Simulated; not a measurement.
**CuI: frozen-core PAW against all-electron methods**

```xyz
4
Lattice="4.3100 0.0000 0.0000 -2.1550 3.7326 0.0000 0.0000 0.0000 7.0191" Properties=species:S:1:pos:R:3 pbc="T T T"
Cu    0.0000    2.4884    0.0000
Cu    2.1550    1.2442    3.5095
I     0.0000    2.4884    2.7024
I     2.1550    1.2442    6.2119
```

Atom numbers follow the list: Cu1, Cu2, I3, I4.

Conventional cell: a = 4.310 Å, b = 4.310 Å, c = 7.019 Å, α = 90.00°, β = 90.00°, γ = 120.00°. Cu (atom 1) has 4 I at 2.62 to 2.70 Å as nearest neighbours. I (atom 3) is surrounded by 4 Cu at 2.62 to 2.70 Å.

The cell comes from COD entry 9008867, which wasn't checked; take it as a given geometry. The listed cell was then made from it by scaling, straining or moving an atom.

Spin–orbit coupling is left out, though it moves levels of the heavy atoms by tenths of an eV or more.

Methods: DFT, LDA, PAW with the program's default frozen-core files, scalar-relativistic; DFT, LDA, all-electron PAW with datasets made for the crystal, scalar-relativistic; DFT, LDA, all-electron LAPW, scalar-relativistic.

For PAW: a Γ-centred 10×10×5 k mesh, Fermi–Dirac smearing of 0.05 eV, cutoff 420 eV, no spin polarisation; the PAW files were made with PBE, and the program remakes their frozen cores for this functional. The crystal-made all-electron datasets (AE datasets) take a cutoff of 220 eV at this cell. LAPW targets a basis error of 0.5 meV/atom. The runs share mesh, smearing and spin set-up. Plane-wave (PAW) pressures include the program's estimate of the Pulay term.

Stress and pressure are positive in compression.

Spin–orbit coupling is left out, which moves gradients at and beside heavy atoms by some per cent and at worst by a factor of two.

```json
{"quantity": "pressure (GPa)", "PAW": "-4.73", "AE datasets": "-4.73", "LAPW": "-4.72"}
{"quantity": "force on Cu1, z (eV/Å)", "PAW": "0.111", "AE datasets": "0.111", "LAPW": "0.111"}
{"quantity": "force on I3, z (eV/Å)", "PAW": "-0.111", "AE datasets": "-0.111", "LAPW": "-0.111"}
{"quantity": "band gap (eV)", "PAW": "0.952", "AE datasets": "0.953", "LAPW": "0.953"}
{"quantity": "largest principal field gradient Vzz at Cu1 (10²¹ V/m²)", "PAW": "0.54", "AE datasets": "0.53", "LAPW": "–"}
{"quantity": "largest principal field gradient Vzz at I3 (10²¹ V/m²)", "PAW": "-3.17", "AE datasets": "-3.19", "LAPW": "–"}
```

Time and hardware: 3 timed runs behind this (inputs of 4 atoms) took 17 s to 2.8 min of wall time each, on one thread of Arm Neoverse V2. Launch command: `dft run input.yaml --threads 1 --pin off --max-ram 4096MiB --backend cpu --events-out ev --progress --plain --runs-dir out`. The hosts were shared with other jobs. The program was a development build.
